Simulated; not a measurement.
## BiTeBr: the effect of functional

Crystal: BiTeBr.

```xyz
3
Lattice="4.3941 0.0000 0.0000 -2.1971 3.8054 0.0000 0.0000 0.0000 6.9413" Properties=species:S:1:pos:R:3 pbc="T T T"
Bi    0.0000    0.0000    0.0427
Te    0.0000    2.5370    1.8112
Br    2.1971    1.2685    5.0874
```

The cell is a database's computed one.

The cell isn't the ideal one: volume scaled by 1.06.

Alike in all runs:

```yaml
Program: an electronic-structure code
Task: single point
Potentials_or_basis: all-electron LAPW, scalar-relativistic
Cutoff: 184 eV (chosen from the basis error)
Basis_error_allowed: 0.002 eV/atom
k_mesh: 7 × 7 × 4
Occupations: fermi-dirac, width 0.05 eV
Spin: no spin polarisation
```

| functional | gap on the mesh (eV) | pressure (GPa) | largest force (eV/Å) |
| --- | --- | --- | --- |
| LDA | ? | ? | ? |
| PBEsol | 1.21 | -3.0 | 0.53 |
| r2SCAN | 1.56 | -2.0 | 0.50 |

What does the run with functional LDA give?

gap on the mesh 1.14 eV; pressure -4.0 GPa; largest force 0.62 eV/Å.

Caveats: spin-orbit coupling is left out, which as a rule narrows the gap of such compounds by several tenths of an eV; an odd mesh through Γ misses points on the zone boundary, where band edges often lie; this functional lacks dispersion, which binds the layers, so the pressure and a relaxed spacing across them are unreliable (some runs).

Wall time of the runs with 3 atoms in the input: LDA single point, 19 s; PBEsol single point, 19 s; r2SCAN single point, 26 s. They ran on 2 threads of Arm Neoverse V2. Launch command: `dft run input.yaml --threads 2 --pin off --max-ram 6144MiB --backend cpu --events-out ev --progress --plain --runs-dir out`. Each time covers all that its run computed. The hosts were shared, so the times are rough. The program was a development build.
